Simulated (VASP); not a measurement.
# HfS2 in VASP: notebook

The runs below take HfS2 through single point, with r2SCAN+D3(BJ), PBE+D3(BJ)+U.

Everything below comes from runs of VASP 6.6.1. Logs are shortened: lines on timing, memory, paths and dates and some standing lists are left out, and cuts for length are marked.

## (1) Starting point

The cell holds a slab with vacuum, 6 atoms: a = 3.618 Å, b = 3.618 Å, c = 23.321 Å, α = 90.00°, β = 90.00°, γ = 120.00°.

## (2) Single point, r2SCAN+D3(BJ)

File POSCAR:

```
HfS2
1.0
    3.6183310015      0.0000000000      0.0000000000
   -1.8091655007      3.1335665666      0.0000000000
    0.0000000000      0.0000000000     23.3211620379
S Hf
4 2
Direct
    0.6666666667      0.3333333334      0.1929577948
    0.3333333333      0.6666666667      0.3175763014
    0.6666666667      0.8333333334      0.4563193777
    0.3333333333      1.1666666667      0.5809368000
    0.0000000000      0.0000000000      0.2553517570
    0.0000000000      0.5000000000      0.5185438562
```

File INCAR.step1:

```
SYSTEM = HfS2
PREC = Accurate
ENCUT = 520
ISMEAR = 0
SIGMA = 0.05
LREAL = .FALSE.
LASPH = .TRUE.
NELM = 100
LDIPOL = .TRUE.
IDIPOL = 3
DIPOL = 0.5 0.5 0.387
NBANDS = 31
GGA = PE
ALGO = Normal
EDIFF = 1E-4
LWAVE = .TRUE.
LCHARG = .FALSE.
```

File INCAR.step2:

```
SYSTEM = HfS2
PREC = Accurate
ENCUT = 520
EDIFF = 1E-6
ISMEAR = 0
SIGMA = 0.05
LREAL = .FALSE.
LASPH = .TRUE.
NELM = 100
ALGO = Normal
ISIF = 2
LWAVE = .FALSE.
LCHARG = .FALSE.
LDIPOL = .TRUE.
IDIPOL = 3
DIPOL = 0.5 0.5 0.387
METAGGA = R2SCAN
LMIXTAU = .TRUE.
IVDW = 12
VDW_S6 = 1.0
VDW_S8 = 0.78981345
VDW_A1 = 0.49484001
VDW_A2 = 5.73083694
NBANDS = 31
ISTART = 1
```

File KPOINTS:

```
Automatic mesh
0
G
  9 9 1
  0 0 0
```

Potentials or basis: VASP PAW PBE potentials, release 64 (S, Hf_pv).

The run is started by

```sh
$ cat potpaw_PBE.64/S/POTCAR potpaw_PBE.64/Hf_pv/POTCAR > POTCAR
$ cp INCAR.step1 INCAR
$ mpirun -np 1 vasp_std > vasp.out
$ cp INCAR.step2 INCAR
$ mpirun -np 1 vasp_std > vasp.out
```

OUTCAR:

```text
SYSTEM = HfS2
   PREC = Accurate
   ENCUT = 520
   EDIFF = 1E-6
   ISMEAR = 0
   LREAL = .FALSE.
   LASPH = .TRUE.
   NELM = 100
   ISIF = 2
   METAGGA = R2SCAN
   IVDW = 12
   ISTART = 1
 IVDW          = 12

 ion  position               nearest neighbor table
   1  0.667  0.333  0.193-   5 2.55   5 2.55   5 2.55
   2  0.333  0.667  0.318-   5 2.54   5 2.54   5 2.54
   3  0.667  0.833  0.456-   6 2.54   6 2.54   6 2.54
   4  0.333  0.167  0.581-   6 2.55   6 2.55   6 2.55
   5  0.000  0.000  0.255-   2 2.54   2 2.54   2 2.54   1 2.55   1 2.55   1 2.55
   6  0.000  0.500  0.519-   3 2.54   3 2.54   3 2.54   4 2.55   4 2.55   4 2.55

  LATTYP: Found a hexagonal cell.
 ALAT       =     3.6183310015
 C/A-ratio  =     6.4452815478

  Lattice vectors:

 A1 = (   3.6183310015,   0.0000000000,   0.0000000000)
 A2 = (  -1.8091655007,   3.1335665666,   0.0000000000)
 A3 = (   0.0000000000,   0.0000000000,  23.3211620379)

Analysis of symmetry for initial positions (statically):
=====================================================================
 Subroutine PRICEL returns:
 Original cell was already a primitive cell.

 Routine SETGRP: Setting up the symmetry group for a
 hexagonal supercell.

 Subroutine GETGRP returns: Found  4 space group operations
 (whereof  2 operations were pure point group operations)
 out of a pool of 24 trial point group operations.

The static configuration has the point symmetry C_1h.
 The point group associated with its full space group is C_2h.

Analysis of symmetry for dynamics (positions and initial velocities):
=====================================================================
 Subroutine PRICEL returns:
 Original cell was already a primitive cell.

 Routine SETGRP: Setting up the symmetry group for a
 hexagonal supercell.

 Subroutine GETGRP returns: Found  4 space group operations
 (whereof  2 operations were pure point group operations)
 out of a pool of 24 trial point group operations.

The dynamic configuration has the point symmetry C_1h.
 The point group associated with its full space group is C_2h.

 Subroutine INISYM returns: Found  4 space group operations
 (whereof  2 operations are pure point group operations),
 and found     1 'primitive' translations

----------------------------------------------------------------------------------------

                                     Primitive cell

[... 105 lines left out ...]
   POTIM  = 0.5000    time-step for ionic-motion
   TEBEG  =    0.0;   TEEND  =   0.0 temperature during run
   PSTRESS=    0.0 pullay stress
   NELECT =      44.0000    total number of electrons
   NUPDOWN=      -1.0000    fix difference up-down
   EMIN   =  10.00;   EMAX   =-10.00  energy-range for DOS
   EFERMI =   0.00;   METHOD = LEGACY
   ISMEAR =     0;   SIGMA  =   0.05  broadening in eV -4-tet -1-fermi 0-gaus
   EFERMI_NEDOS =   21; number of points for ismear=-14 and -15
   IALGO  =     38    algorithm
   IMIX   =      4    mixing-type and parameters
     AMIX     =   0.40;   BMIX     =  1.00
     AMIX_MAG =   1.60;   BMIX_MAG =  1.00
  volume/ion in A,a.u.               =      44.07       297.40
  Fermi-wavevector in a.u.,A,eV,Ry     =   0.900451  1.701605 11.031759  0.810811
  Thomas-Fermi vector in A             =   2.023410
   LORBIT       =      0    0 simple, 1 ext, 2 COOP (PROOUT), +10 PAW based schemes
   METAGGA = R2SCAN    functional components
   LHFCALC =     F    Hartree Fock is set to
   AEXX    =    0.0000 exact exchange contribution
   IVDW    =    12    specifies the selected vdW correction
   LEPSILON=     F    determine dielectric tensor
   LRPA    =     F    only Hartree local field effects (RPA)
 non-spin polarized calculation
 Gauss-broadening in eV      SIGMA  =   0.05
  energy-cutoff  :      520.00
  volume of cell :      264.42
 maximum number of plane-waves:      7148
   NGX = 13   NGY = 13   NGZ = 87

 number of electron      44.0000001 magnetization

 dipolmoment           0.000000      0.000000      0.000152 electrons x Angstroem

 Free energy of the ion-electron system (eV)
  ---------------------------------------------------
  ext. energy  EPLUGINS =         0.00000000
  ---------------------------------------------------
  free energy    TOTEN  =      -133.17350448 eV

  energy without entropy =     -133.17350448  energy(sigma->0) =     -133.17350448

 E-fermi :  -1.5302     XC(G=0):  -5.4370

 val. band max:       -1.8093235282   @ k =   0.0000   0.0000   0.0000
 cond. band min:      -0.3440689894   @ k =   0.4444   0.0000   0.0000
 fundamental gap:      1.4652545388
 Fermi energy:        -1.5301917383

 k-point     1 :       0.0000    0.0000    0.0000
  band No.  band energies     occupation
      1     -33.5665      2.00000
      2     -33.5663      2.00000
      3     -33.4551      2.00000
      4     -33.4551      2.00000
      5     -33.4529      2.00000
      6     -33.4529      2.00000
[... 805 lines left out ...]
     30       4.1166      0.00000
     31       5.1378      0.00000

 [... further k-points ...]

------------------------ aborting loop because EDIFF is reached ----------------------------------------

 vacuum level on the upper side and lower side of the slab       (xc-potential included)        -0.022        -0.028

 Edisp (eV)   -0.72061

 E8    (eV) :    -0.2528

  FORCE on cell =-STRESS in cart. coord.  units (eV):
  Direction    XX          YY          ZZ          XY          YZ          ZX
  --------------------------------------------------------------------------------------
  -------------------------------------------------------------------------------------
  Total      -0.46687    -0.50822    -1.14069     0.03581     0.12241     0.21203
  in kB      -2.82886    -3.07939    -6.91165     0.21696     0.74172     1.28471
  external pressure =       -4.27 kB  Pullay stress =        0.00 kB

 VOLUME and BASIS-vectors are now :
 -----------------------------------------------------------------------------
  energy-cutoff  :      520.00
  volume of cell :      264.42
      direct lattice vectors                 reciprocal lattice vectors
     3.618331002  0.000000000  0.000000000     0.276370514  0.159562591  0.000000000
    -1.809165501  3.133566567  0.000000000     0.000000000  0.319125182  0.000000000
     0.000000000  0.000000000 23.321162038     0.000000000  0.000000000  0.042879510

 POSITION                                       TOTAL-FORCE (eV/Angst)
 -----------------------------------------------------------------------------------
      1.80917      1.04452      4.50000        -0.008203     -0.004736      0.236006
     -0.00000      2.08904      7.40625        -0.045049     -0.026009     -0.272851
      0.90458      2.61131     10.64190         0.045049      0.026009      0.272851
      0.90458      0.52226     13.54812         0.008203      0.004736     -0.236006
      0.00000      0.00000      5.95510         0.001266      0.000731     -0.026149
     -0.90458      1.56678     12.09305        -0.001266     -0.000731      0.026149
 -----------------------------------------------------------------------------------
    total drift:                                0.000003      0.000001      0.020379

  FREE ENERGIE OF THE ION-ELECTRON SYSTEM (eV)
  ---------------------------------------------------
  free  energy   TOTEN  =      -133.8941187776 eV

  energy  without entropy=     -133.8941187776  energy(sigma->0) =     -133.89411878

 vacuum level on the upper side and lower side of the slab         4.846         4.841
```

It took 14 min on 1 thread of AMD EPYC 9R45 (Zen 5), shared host; peak memory 0.48 GiB.

What came out:

| Property | Result |
| --- | --- |
| Free energy | -133.8941 eV |
| Largest force | 0.278 eV/Å |
| Band gap on the k mesh | 1.47 eV, indirect (least direct gap 2.31 eV) |
| Dispersion energy per atom | -0.120 eV |

Forces in eV/Å, atoms in the order of the input:
```
S   -0.008 -0.005  0.236
S   -0.045 -0.026 -0.273
S    0.045  0.026  0.273
S    0.008  0.005 -0.236
Hf   0.001  0.001 -0.026
Hf  -0.001 -0.001  0.026
```

Caveat: the PAW data sets were made with another functional, which shifts forces and pressure a little; spin-orbit coupling is left out, which moves the levels of the heavy elements.

## (3) Single point, PBE+D3(BJ)+U

File INCAR:

```
  PREC = Accurate
  ENCUT = 520
  EDIFF = 1E-6
  ISMEAR = 0
  SIGMA = 0.05
  LREAL = False
  LASPH = True
  NELM = 150
  ALGO = Normal
  ISIF = 2
  LWAVE = False
  LCHARG = False
  LMAXMIX = 4
  LDAU = True
  LDAUTYPE = 2
  LDAUL = -1 2
  LDAUU = 0 5
  LDAUJ = 0 0
  LDAUPRINT = 1
  LDIPOL = True
  IDIPOL = 3
  DIPOL = 0.5 0.5 0.386
  GGA = PE
  IVDW = 12
  NBANDS = 31
```

File KPOINTS:

```
Automatic mesh
0
Gamma
  9 9 1
```

File POSCAR:

```
HfS2
1.0
    3.6183310015      0.0000000000      0.0000000000
   -1.8091655007      3.1335665666      0.0000000000
    0.0000000000      0.0000000000     23.3211620379
S Hf
4 2
Direct
    0.6666666667      0.3333333333      0.1929577948
    0.3333333334      0.6666666667      0.3175663757
    0.5000000000      1.0000000000      0.4549398144
    0.1666666666      1.3333333333      0.5795528887
    0.0000000000      0.0000000000      0.2553524816
   -0.1666666667      0.6666666667      0.5171533608
```

Potentials or basis: VASP PAW PBE potentials, release 64 (S, Hf_pv).

The run is started by

```sh
$ cat potpaw_PBE.64/S/POTCAR potpaw_PBE.64/Hf_pv/POTCAR > POTCAR
$ mpirun -np 1 vasp_std > vasp.out
```

It took 3.4 min on 1 thread of AMD EPYC 9R45 (Zen 5), shared host; peak memory 0.43 GiB.

It converged, with:

* Free energy: -41.8206 eV
* Largest force: 0.577 eV/Å
* Band gap on the k mesh: 1.76 eV, indirect (least direct gap 2.56 eV)
* Dispersion energy per atom: -0.271 eV

Forces in eV/Å, atoms in the order of the input:
```
S    0.000 -0.008 -0.577
S    0.000 -0.054  0.562
S    0.000  0.054 -0.562
S    0.000  0.008  0.577
Hf   0.000 -0.002 -0.018
Hf   0.000  0.002  0.018
```

Levels at points of the mesh, in eV from the valence-band top:
```csv
k point,band 18,band 19,band 20,band 21,band 22,band 23,band 24,band 25,band 26,band 27
"(0.00, 0.00, 0.00)",-0.45,-0.05,-0.03,-0.01,0.00,2.91,2.91,2.92,2.92,3.40
```

Eigenvalues of the final occupation matrices:
```tsv
site	spin	trace	eigenvalues
site 5 d	1	0.63	0.06 0.07 0.07 0.22 0.22
site 5 d	2	0.63	0.06 0.07 0.07 0.22 0.22
site 6 d	1	0.63	0.06 0.07 0.07 0.22 0.22
site 6 d	2	0.63	0.06 0.07 0.07 0.22 0.22
```

Caveat: spin-orbit coupling is left out, which moves the levels of the heavy elements.
